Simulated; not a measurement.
Two-dimensional strain map in CdAu

These are results of an electronic-structure code, DFT r2SCAN, scalar-relativistic, plane waves, PAW, not measurements. Cutoff 500 eV, Γ-centred 14×14×14 k-points, Gaussian smearing of 0.15 eV. Spin–orbit coupling is left out, which can shift energies with elements as heavy as these. No spin polarisation. Energies are free energies at this smearing, counted from the undisturbed cell; pressure is positive in compression.

Reference structure (as given, not relaxed at this level; it stands at 1.2 GPa):

```
CELL_PARAMETERS angstrom
3.34000 0.00000 0.00000
0.00000 3.34000 0.00000
0.00000 0.00000 3.34000
ATOMIC_POSITIONS crystal
Cd 0.50000 0.50000 0.50000
Au 0.00000 0.00000 0.00000
```

The cell is strained by p along both x and y and by q along z, fractional coordinates fixed. Points are written (p, q).

Energy above the undisturbed cell in meV/atom (a dash: not computed):

```csv
p \ q,-0.030,-0.015,0.000,0.015,0.030
-0.030,72.8,51.3,33.9,19.9,9.2
0.000,9.9,–,0.0,–,1.0
0.030,0.7,–,12.2,–,33.0
```

Pressure in GPa:

```csv
p \ q,-0.030,-0.015,0.000,0.015,0.030
-0.030,14.4,11.7,9.3,7.1,5.0
0.000,4.9,–,1.2,–,-1.8
0.030,-1.7,–,-4.4,–,-6.5
```

Run times: 11 of the runs behind this (r2SCAN single point; inputs of 2 atoms) took 11 to 39 s of wall time each (median 30 s), on one thread of Arm Neoverse V1. Launch command: `dft run input.yaml --threads 1 --pin off --max-ram 2560MiB --backend cpu --events-out ev --progress --plain --runs-dir out`. The hosts were shared with other jobs. The program was a development build.
